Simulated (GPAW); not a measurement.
Crystal: AlP.

```
P Al
1.0
     0.00000    2.72550    2.72550
     2.72550    0.00000    2.72550
     2.72550    2.72550    0.00000
P Al
1 1
Direct
  0.75000 0.75000 0.75000
  0.00000 0.00000 0.00000
```

Base run:

| Quantity | Value |
| --- | --- |
| Program | GPAW 26.7.0 |
| Functional | vdW-DF-cx |
| Potentials or basis | GPAW PAW data sets (gpaw-data 1.2.1) |
| Cutoff | 600 eV |
| Basis | pw |
| k mesh | 8 × 8 × 8 |
| Occupations | fermi-dirac, width 0.05 eV |
| Spin | no spin polarisation |

Its results: band gap on the k mesh 1.51 eV, indirect (least direct gap 3.39 eV).

After a change of settings the same cell gave: band gap on the k mesh 1.67 eV, indirect (least direct gap 3.42 eV). Which change was it?
A. functional from vdW-DF-cx to AM05; potentials or basis from GPAW PAW data sets (gpaw-data 1.2.1) to PAW data sets generated in the run's folder for this functional
B. functional from vdW-DF-cx to vdW-DF2
C. functional from vdW-DF-cx to optB88-vdW
D. functional from vdW-DF-cx to LDA; potentials or basis from GPAW PAW data sets (gpaw-data 1.2.1) to the program's PAW data sets (release 1.2.1) made for this functional

C.

Runs at the PBE level aren't shown here.

Time and hardware: 7 timed runs behind this (inputs of 2 atoms) took 12 to 14 s of wall time each (median 13 s), on one thread of Arm Neoverse V1. Of these: LDA single point, 12 s; optB88-vdW single point, 12 s; vdW-DF2 single point, 14 s; AM05 single point, 14 s. The times give a sense of scale, and aren't a controlled comparison. The hosts were shared with other jobs.
